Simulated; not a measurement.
# Sn2Ir: computed properties

All numbers below come from DFT PBEsol, scalar-relativistic, plane waves, PAW.

Settings: cutoff 420 eV, Γ-centred mesh 12×12×12 on the computed 3-atom cell, Gaussian smearing of 0.10 eV; no spin polarisation.

The structure is relaxed at this level of theory with its symmetry kept. Whether it is the stable form of this composition wasn't checked.

Symmetry: Fm-3m, No. 225, cubic system. The conventional cell has a = 6.347 Å, b = 6.347 Å, c = 6.347 Å, α = 90.00°, β = 90.00°, γ = 90.00°. Sn (site symmetry -43m) has 4 Ir at 2.75 Å as nearest neighbours. Around Ir (site symmetry m-3m) lie 8 Sn at 2.75 Å.

```json
{
 "Volume per atom": "21.31 Å³",
 "Formation energy from the elements' standard states (uncorrected)": "-0.288 eV/atom",
 "Kohn–Sham band gap": "none (metal)",
 "Density of states at the Fermi level": "1.40 states/eV per cell",
 "Löwdin character within 0.5 eV of the Fermi level": "Sn 5p 52 %, Ir 5d 31 %, Sn 5s 10 %, unprojected 5 %",
 "Bulk modulus": "126 GPa",
 "Its pressure derivative": "5.5",
 "Bader charges (e)": "Sn (2 in the cell) 0.66, Ir (1 in the cell) -1.31"
}
```

Spin-orbit coupling is left out, which matters for the bands of heavy elements.

Cost: 11 of the runs behind this took 2.6 to 57 s of wall time each (median 7.9 s), on 1 to 4 threads of Arm Neoverse N1 or Arm Neoverse V1 (where recorded). For example: PBEsol single point (8 runs), 5.8 to 47 s each on one thread; PBEsol cell relaxation, 57 s on one thread. This isn't a like-for-like benchmark. Some hosts were shared, and the program was a development build.
